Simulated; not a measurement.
YPt$_{3}$: eigenvalues along the path

```
CELL_PARAMETERS angstrom
4.07610 0.00000 0.00000
0.00000 4.07610 0.00000
0.00000 0.00000 4.03534
ATOMIC_POSITIONS crystal
Y 0.00000 0.00000 0.00000
Pt 0.00000 0.50000 0.50000
Pt 0.50000 0.00000 0.50000
Pt 0.50000 0.50000 0.00000
```

Atom numbers follow the list: Y1, Pt2, Pt3, Pt4.

The cell is COD entry 1538851, as deposited and not checked against the literature; nothing was relaxed. The listed cell was then made from it by scaling, straining or moving an atom.

Spin polarisation is left out, and whether a magnetic state lies lower isn't shown here.

Spin–orbit coupling is left out, though it moves levels of the heavy atoms by tenths of an eV or more.

The calculation used DFT, PBEsol, all-electron LAPW, scalar-relativistic.

The runs use a Γ-centred 8×8×8 k mesh, Fermi–Dirac smearing of 0.08 eV, basis error target 0.5 meV/atom, no spin polarisation.

Path points, in fractions of the reciprocal vectors: Γ (0.000, 0.000, 0.000), X (0.000, 0.500, 0.000), M (0.500, 0.500, 0.000), Z (0.000, 0.000, 0.500), R (0.000, 0.500, 0.500), A (0.500, 0.500, 0.500). Levels in eV from the Fermi level; bands 59 to 88, counted from the lowest band of the run. The gap is zero.

```
# k(1/Å) point b59 b60 b61 b62 b63 b64 b65 b66 b67 b68 b69 b70 b71 b72 b73 b74 b75 b76 b77 b78 b79 b80 b81 b82 b83 b84 b85 b86 b87 b88
0.000 Γ -21.28 -21.28 -21.27 -8.48 -5.85 -5.84 -5.63 -5.39 -5.38 -5.38 -2.68 -2.68 -2.59 -1.05 -0.96 -0.10 0.33 0.40 0.40 2.77 2.77 2.94 4.01 4.12 6.74 6.82 6.82 9.99 9.99 10.13
0.154 - -21.30 -21.28 -21.28 -8.34 -5.78 -5.74 -5.55 -5.34 -5.30 -5.30 -2.74 -2.63 -2.55 -1.13 -0.97 -0.20 -0.05 0.02 0.40 1.85 2.96 3.12 4.05 4.53 6.66 6.73 6.78 8.59 10.32 10.47
0.308 - -21.35 -21.29 -21.28 -7.96 -5.59 -5.45 -5.33 -5.21 -5.06 -5.05 -2.94 -2.49 -2.43 -1.38 -0.98 -0.83 -0.77 -0.49 0.39 0.40 3.05 3.19 3.93 4.81 6.70 6.81 6.88 7.35 10.86 11.02
0.462 - -21.41 -21.29 -21.29 -7.36 -5.38 -5.02 -5.02 -5.01 -4.67 -4.66 -3.21 -2.37 -2.34 -1.75 -1.61 -1.57 -1.18 -0.99 -0.75 0.40 2.77 2.86 3.74 4.69 6.53 6.60 7.50 7.60 10.94 11.10
0.617 - -21.46 -21.30 -21.30 -6.67 -5.27 -4.82 -4.74 -4.53 -4.15 -4.12 -3.47 -2.76 -2.73 -2.21 -1.94 -1.86 -1.84 -1.67 -0.78 0.40 2.41 2.46 3.56 4.44 6.10 6.54 8.45 8.58 10.48 10.62
0.771 X -21.48 -21.30 -21.30 -6.25 -5.33 -4.72 -4.64 -4.28 -3.62 -3.60 -3.59 -3.35 -3.32 -2.52 -2.19 -1.94 -1.83 -1.81 -0.78 0.40 2.25 2.29 3.49 4.32 5.97 6.51 9.16 9.31 9.95 10.05
0.925 - -21.47 -21.32 -21.31 -6.16 -5.24 -4.67 -4.58 -4.24 -3.64 -3.57 -3.56 -3.49 -3.32 -2.53 -2.35 -1.88 -1.83 -1.59 -0.90 0.15 2.16 2.46 3.38 4.42 5.96 6.16 8.29 9.60 9.97 10.18
1.079 - -21.46 -21.35 -21.31 -5.91 -5.03 -4.54 -4.40 -4.15 -3.75 -3.60 -3.52 -3.46 -3.31 -2.65 -2.55 -1.82 -1.79 -1.26 -1.21 -0.38 1.94 2.78 3.03 4.61 4.99 6.65 7.26 9.14 10.54 11.28
1.233 - -21.44 -21.38 -21.32 -5.52 -4.85 -4.35 -4.24 -4.04 -3.90 -3.44 -3.44 -3.36 -3.30 -2.82 -2.62 -1.87 -1.79 -1.66 -1.02 -0.94 1.78 2.48 3.05 4.10 4.69 6.84 7.17 9.07 11.05 11.59
1.387 - -21.43 -21.41 -21.33 -5.09 -4.80 -4.38 -4.16 -3.82 -3.65 -3.38 -3.36 -3.29 -3.29 -2.97 -2.42 -2.14 -2.06 -1.73 -1.38 -1.00 1.75 1.96 3.20 3.48 4.59 6.98 7.35 9.67 10.80 11.56
1.541 M -21.42 -21.42 -21.33 -4.80 -4.80 -4.54 -4.07 -3.66 -3.44 -3.44 -3.31 -3.30 -3.30 -3.08 -2.35 -2.20 -2.20 -1.70 -1.55 -1.11 1.76 1.76 3.25 3.25 4.52 7.13 7.35 10.46 10.46 10.97
1.759 - -21.42 -21.41 -21.32 -5.44 -4.52 -4.48 -4.22 -3.91 -3.79 -3.65 -3.41 -3.33 -2.98 -2.88 -2.34 -2.11 -1.99 -1.81 -1.22 -0.86 1.76 2.10 3.32 3.53 4.66 6.78 7.38 9.86 10.51 11.25
1.977 - -21.41 -21.37 -21.31 -6.47 -4.85 -4.62 -4.56 -4.47 -4.29 -3.86 -3.45 -3.25 -2.51 -2.24 -2.10 -1.87 -1.84 -1.36 -0.63 -0.46 1.78 2.79 3.48 4.27 4.98 6.38 7.46 9.76 10.36 10.43
2.195 - -21.36 -21.33 -21.29 -7.49 -5.28 -5.24 -5.08 -4.95 -4.87 -4.64 -3.03 -2.39 -2.38 -2.06 -1.49 -1.26 -1.19 -0.72 -0.09 0.39 1.93 3.55 3.55 5.19 5.25 6.49 7.74 8.17 9.88 11.38
2.413 - -21.31 -21.29 -21.28 -8.21 -5.69 -5.67 -5.48 -5.27 -5.25 -5.21 -2.78 -2.60 -2.51 -1.18 -1.00 -0.52 -0.22 -0.19 0.27 1.87 2.28 3.28 4.17 4.77 6.27 6.57 7.13 8.57 9.51 10.81
2.631 Γ -21.28 -21.28 -21.27 -8.48 -5.85 -5.84 -5.63 -5.39 -5.38 -5.38 -2.68 -2.68 -2.59 -1.05 -0.96 -0.10 0.33 0.40 0.40 2.77 2.77 2.94 4.01 4.12 6.74 6.82 6.82 9.99 9.99 10.13
2.787 - -21.30 -21.28 -21.28 -8.34 -5.76 -5.75 -5.55 -5.34 -5.30 -5.30 -2.66 -2.63 -2.63 -1.05 -1.05 -0.20 0.00 0.00 0.33 2.00 2.97 2.97 3.97 4.62 6.70 6.71 6.71 8.62 10.36 10.36
2.943 - -21.35 -21.29 -21.29 -7.94 -5.57 -5.45 -5.32 -5.21 -5.06 -5.06 -2.86 -2.50 -2.50 -1.30 -1.04 -0.80 -0.80 -0.48 0.33 0.52 3.07 3.07 3.86 4.91 6.61 6.84 6.84 7.31 10.97 10.97
3.099 - -21.42 -21.30 -21.30 -7.34 -5.35 -5.01 -4.99 -4.99 -4.66 -4.66 -3.15 -2.38 -2.38 -1.68 -1.61 -1.61 -1.17 -0.89 -0.80 0.33 2.76 2.76 3.67 4.81 6.43 6.51 7.54 7.54 11.03 11.07
3.254 - -21.47 -21.30 -21.30 -6.63 -5.23 -4.79 -4.70 -4.49 -4.14 -4.14 -3.43 -2.75 -2.75 -2.14 -1.90 -1.90 -1.87 -1.64 -0.84 0.33 2.37 2.37 3.50 4.58 5.96 6.44 8.52 8.52 10.60 10.60
3.410 Z -21.49 -21.31 -21.31 -6.20 -5.29 -4.68 -4.59 -4.24 -3.60 -3.60 -3.56 -3.35 -3.35 -2.45 -2.13 -1.92 -1.86 -1.86 -0.84 0.33 2.20 2.20 3.43 4.47 5.82 6.42 9.23 9.23 10.06 10.06
3.564 - -21.48 -21.32 -21.31 -6.11 -5.21 -4.64 -4.53 -4.20 -3.61 -3.58 -3.53 -3.48 -3.34 -2.47 -2.32 -1.86 -1.85 -1.61 -0.95 0.09 2.11 2.38 3.34 4.55 5.89 6.04 8.32 9.62 9.87 10.18
3.718 - -21.47 -21.35 -21.31 -5.86 -5.02 -4.52 -4.37 -4.14 -3.74 -3.56 -3.54 -3.46 -3.34 -2.59 -2.53 -1.83 -1.78 -1.26 -1.26 -0.42 1.93 2.71 3.03 4.74 4.95 6.61 7.28 9.03 10.51 11.16
3.872 - -21.45 -21.38 -21.32 -5.49 -4.85 -4.35 -4.24 -4.03 -3.85 -3.47 -3.40 -3.37 -3.33 -2.78 -2.60 -1.86 -1.77 -1.69 -1.02 -0.95 1.83 2.53 3.00 4.09 4.78 6.90 7.20 8.87 10.99 11.48
4.027 - -21.44 -21.41 -21.33 -5.07 -4.82 -4.37 -4.18 -3.81 -3.61 -3.40 -3.36 -3.33 -3.33 -2.96 -2.39 -2.14 -2.05 -1.69 -1.35 -1.00 1.84 2.05 3.17 3.49 4.66 7.10 7.33 9.50 10.66 11.45
4.181 R -21.43 -21.42 -21.33 -4.82 -4.82 -4.51 -4.11 -3.66 -3.42 -3.40 -3.35 -3.35 -3.33 -3.09 -2.34 -2.18 -2.17 -1.66 -1.51 -1.10 1.86 1.87 3.23 3.27 4.59 7.28 7.30 10.27 10.30 10.96
4.335 - -21.42 -21.41 -21.33 -5.04 -5.04 -4.99 -4.05 -3.60 -3.58 -3.54 -3.02 -2.98 -2.85 -2.84 -2.55 -2.21 -2.19 -1.70 -1.26 -0.93 1.85 1.86 3.25 3.30 4.73 6.88 7.25 10.02 10.03 10.22
4.489 - -21.41 -21.40 -21.34 -5.50 -5.47 -5.47 -4.50 -3.61 -3.57 -3.05 -2.89 -2.61 -2.53 -2.47 -2.46 -1.96 -1.93 -1.82 -0.83 -0.42 1.82 1.83 3.23 3.29 5.10 5.78 7.14 9.55 9.59 9.77
4.643 - -21.39 -21.38 -21.35 -5.88 -5.86 -5.85 -4.85 -3.55 -3.50 -3.18 -2.84 -2.55 -2.52 -2.36 -1.96 -1.65 -1.19 -1.17 -0.43 0.29 1.74 1.75 3.05 3.12 4.45 5.57 6.85 9.33 9.41 9.64
4.797 - -21.38 -21.37 -21.36 -6.12 -6.11 -6.11 -5.07 -3.50 -3.44 -3.36 -2.71 -2.63 -2.59 -2.22 -2.05 -0.78 -0.44 -0.41 -0.15 0.99 1.51 1.54 2.80 2.88 3.26 5.98 6.41 9.40 9.51 9.62
4.951 A -21.37 -21.36 -21.36 -6.20 -6.20 -6.20 -5.14 -3.49 -3.42 -3.42 -2.65 -2.65 -2.61 -2.18 -2.08 -0.32 -0.05 -0.05 -0.01 1.30 1.30 1.33 2.69 2.69 2.77 6.14 6.18 9.49 9.62 9.62
5.169 - -21.38 -21.37 -21.36 -6.11 -6.03 -5.96 -5.00 -3.52 -3.49 -3.26 -2.81 -2.58 -2.54 -2.22 -2.05 -1.24 -0.72 -0.69 -0.09 0.60 1.79 1.80 2.65 2.88 3.76 6.03 6.49 9.24 9.31 9.81
5.387 - -21.41 -21.38 -21.34 -5.93 -5.62 -5.30 -4.63 -3.76 -3.68 -3.14 -2.79 -2.73 -2.61 -2.31 -2.23 -2.11 -1.66 -1.56 -0.50 -0.19 2.32 2.41 2.55 3.05 5.43 5.68 7.33 8.30 9.02 10.70
5.605 - -21.45 -21.36 -21.33 -5.85 -5.22 -4.45 -4.19 -4.17 -4.04 -3.94 -3.14 -2.98 -2.81 -2.48 -2.19 -2.10 -1.97 -1.78 -1.00 -0.29 2.42 2.43 2.89 3.77 5.18 7.14 7.18 8.33 8.81 12.33
5.823 - -21.48 -21.32 -21.31 -6.05 -5.17 -4.58 -4.47 -4.16 -3.80 -3.69 -3.47 -3.39 -3.27 -2.44 -2.38 -1.90 -1.86 -1.44 -1.09 -0.05 2.29 2.30 3.27 4.62 5.40 6.23 8.81 8.88 9.03 10.88
6.041 Z -21.49 -21.31 -21.31 -6.20 -5.29 -4.68 -4.59 -4.24 -3.60 -3.60 -3.56 -3.35 -3.35 -2.45 -2.13 -1.92 -1.86 -1.86 -0.84 0.33 2.20 2.20 3.43 4.47 5.82 6.42 9.23 9.23 10.06 10.06
6.261 - -21.46 -21.31 -21.31 -6.54 -5.14 -4.74 -4.65 -4.49 -4.11 -4.03 -3.41 -2.97 -2.75 -2.24 -2.15 -1.90 -1.68 -1.38 -0.94 0.10 2.21 2.54 3.39 4.68 5.88 6.20 7.94 9.02 9.83 10.90
6.480 - -21.41 -21.34 -21.30 -6.93 -5.04 -4.92 -4.78 -4.73 -4.53 -4.20 -3.18 -2.82 -2.40 -2.26 -1.88 -1.71 -1.45 -1.04 -0.35 -0.29 2.00 3.20 3.26 4.94 5.09 6.55 7.40 8.87 9.80 11.51
6.699 - -21.41 -21.34 -21.30 -6.94 -5.05 -4.92 -4.79 -4.75 -4.53 -4.20 -3.20 -2.82 -2.41 -2.26 -1.87 -1.76 -1.44 -1.02 -0.36 -0.26 2.04 3.23 3.28 4.95 5.03 6.60 7.43 8.87 9.78 11.54
6.918 - -21.45 -21.31 -21.30 -6.57 -5.17 -4.77 -4.69 -4.51 -4.12 -4.04 -3.45 -2.97 -2.76 -2.27 -2.22 -1.85 -1.70 -1.38 -0.88 0.16 2.29 2.59 3.45 4.56 5.93 6.33 7.99 8.98 9.84 10.81
7.137 X -21.48 -21.30 -21.30 -6.25 -5.33 -4.72 -4.64 -4.28 -3.62 -3.60 -3.59 -3.35 -3.32 -2.52 -2.19 -1.94 -1.83 -1.81 -0.78 0.40 2.25 2.29 3.49 4.32 5.97 6.51 9.16 9.31 9.95 10.05
```

Run time: the run behind this (4 atoms in its input) took 1.8 min (wall time) on one thread of Intel Xeon 6975P-C (Granite Rapids), with a peak memory of 1.3 GiB. The command was `dft run input.yaml --threads 1 --pin off --max-ram 4096MiB --backend cpu --events-out ev --progress --plain --runs-dir out`. The host was shared, and the program was a development build.
